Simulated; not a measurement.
# How much do the gradients of WO3 depend on the method?

Cell: a computed structure from the Materials Project (it need not be an observed phase), taken as it stands.

```cif
data_WO3
_symmetry_space_group_name_H-M 'P2_1/c'
_symmetry_Int_Tables_number 14
_cell_length_a 3.9435
_cell_length_b 7.7811
_cell_length_c 7.5394
_cell_angle_alpha 90.000
_cell_angle_beta 90.101
_cell_angle_gamma 90.000
loop_
_atom_site_label
_atom_site_type_symbol
_atom_site_symmetry_multiplicity
_atom_site_Wyckoff_symbol
_atom_site_fract_x
_atom_site_fract_y
_atom_site_fract_z
W W 4 e 0.9460 0.2842 0.2548
O5 O 4 e 0.9989 0.9866 0.7507
O7 O 4 e 0.0012 0.7496 0.4984
O8 O 4 e 0.5063 0.7301 0.7493
```

One atom of each set is listed.

First run. All values are calculated (DFT, PBE, plane waves and PAW, scalar-relativistic, 420 eV cutoff, Γ-centred 6×3×3 k-points, Fermi–Dirac smearing 0.02 eV), not measured.

```
site  V_zz (10²¹ V/m²)     η
   W             13.94  0.74
  O5              3.49  0.43
  O7              6.00  0.04
  O8              2.81  0.35
```

Second run. The same atoms and settings, except that the functional is r2SCAN and the cutoff is 500 eV.

(1) What does the second run give?

Results:

(1) 

| site | V_zz | η | change of V_zz |
| --- | --- | --- | --- |
| W | 14.21 | 0.79 | +0.27 |
| O5 | 3.68 | 0.42 | +0.19 |
| O7 | 6.32 | 0.05 | +0.32 |
| O8 | 2.98 | 0.32 | +0.17 |

The largest change of V_zz is on O7, from 6.00 to 6.32. The whole tensor moves most on W, by 0.65 along its most changed direction. In per cent, |V_zz| changes by +2 on W, +5 to +6 on O (all sites that start above 0.5).

Without spin–orbit coupling the gradients at and beside W can be off by some per cent, at some sites by more.
For the first run: The largest force is 0.4 eV/Å, so the atoms aren't at the calculated equilibrium and relaxing them would move these values.
For the second run: At this cell the r2SCAN pressure is -8 GPa, so with r2SCAN the cell would shrink if it were relaxed. The entry's cell may itself be off. The largest force is 0.8 eV/Å, so the atoms aren't at the calculated equilibrium and relaxing them would move these values.

Run times: of two timed runs behind this (inputs of 16 atoms), the shorter took 30 s of wall time and the longer 56 s, on one thread of Arm Neoverse V2. Launch command: `dft run input.yaml --threads 1 --pin off --max-ram 3072MiB --backend cpu --events-out ev --progress --plain --runs-dir out`. The hosts were shared with other jobs. The program was a development build.
